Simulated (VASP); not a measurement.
The system is CuTe.

```
Cu Te
1.0
     3.10000    0.00000    0.00000
     0.00000    4.02000    0.00000
     0.00000    0.00000    6.86000
Cu Te
2 2
Direct
  0.00000 0.50000 0.44900
  0.50000 0.00000 0.55100
  0.00000 0.00000 0.22300
  0.50000 0.50000 0.77700
```

Base run:

```yaml
Program: VASP 6.6.1
Functional: r2SCAN
Potentials_or_basis: VASP PAW PBE potentials, release 64 (Cu, Te)
Cutoff: 520 eV
k_mesh: 6 × 5 × 3
Occupations: gaussian, width 0.05 eV
Spin: collinear spin, ferromagnetic start
Starting_moments: "[0.6, 0.6, 0.0, 0.0] μB"
Hubbard_terms: Cu d U = 7 eV
```

Its results: pressure 3.5 GPa; largest force 0.250 eV/Å.

Question: The run is repeated on the same cell with these changes: hubbard terms from Cu d U = 7 eV to none; fixed moment from none to 1 μB. What comes out?

Answer: Pressure 5.2 GPa; site moments Cu +0.12; Te +0.25 μB; largest force 0.285 eV/Å.

Caveats: the PAW data sets were made with another functional, which shifts forces and pressure a little; the U is typed as a test and isn't derived for this compound (some runs); the total moment is fixed, so each spin has its own Fermi level (some runs).

Wall times with 4 atoms in the input: r2SCAN+U single point, 2.3 min; r2SCAN single point, 2.5 min. They ran on one MPI rank of Intel Xeon 6975P-C (Granite Rapids). Launch command: `mpirun -np 1 vasp_std > vasp.out`. This isn't a like-for-like benchmark. The hosts were shared with other jobs.
